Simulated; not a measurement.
**CdAg under changes of volume**

One of the cells (18.463 Å³/atom); the others are scaled copies at fixed shape and fractional positions:

```
Cd Ag
1.0
     3.33000    0.00000    0.00000
     0.00000    3.33000    0.00000
     0.00000    0.00000    3.33000
Cd Ag
1 1
Direct
  0.50000 0.50000 0.50000
  0.00000 0.00000 0.00000
```

```yaml
Program: an electronic-structure code
Functional: PBE
Potentials_or_basis: built-in PAW
Cutoff: "420 eV (not typed: the program's choice for these potentials)"
k_mesh: 8 × 8 × 8
Occupations: fermi-dirac, width 0.05 eV
Spin: no spin polarisation
```

```tsv
volume (Å³/atom)	energy over the lowest point (meV/atom)	pressure (GPa)
17.355	68.12	11.8
17.724	44.09	9.1
18.094	25.96	6.6
18.463	?	?
18.832	4.80	2.6
19.202	0.61	1.0
19.571	0.00	-0.5
```

Question: What does the run at 18.463 Å³/atom give?

Answer: Energy over the lowest point 13.08 meV/atom; pressure 4.5 GPa.

Worked out: A Birch-Murnaghan fit of order 3 (a polynomial in V^(-2/3)) to the other rows has its minimum at 19.45 Å³/atom with B0 = V·E''(V) = 75 GPa and B' = 5.6. It gives 13.08 meV/atom at 18.463 Å³/atom, against the run's 13.08, and -dE/dV = 4.5 GPa, against 4.5.

Energies are extrapolated to zero smearing.

Timing: 7 timed runs behind this (PBE single point; inputs of 2 atoms) needed 0.63 to 0.85 s of wall time each (median 0.68 s), on 2 threads of AMD EPYC 7B13 (Zen 3). Launch command: `dft run input.yaml --threads 2 --pin off --max-ram 5120MiB --backend cpu --events-out ev --progress --plain --runs-dir out`. The hosts were shared with other jobs. The program was a development build.
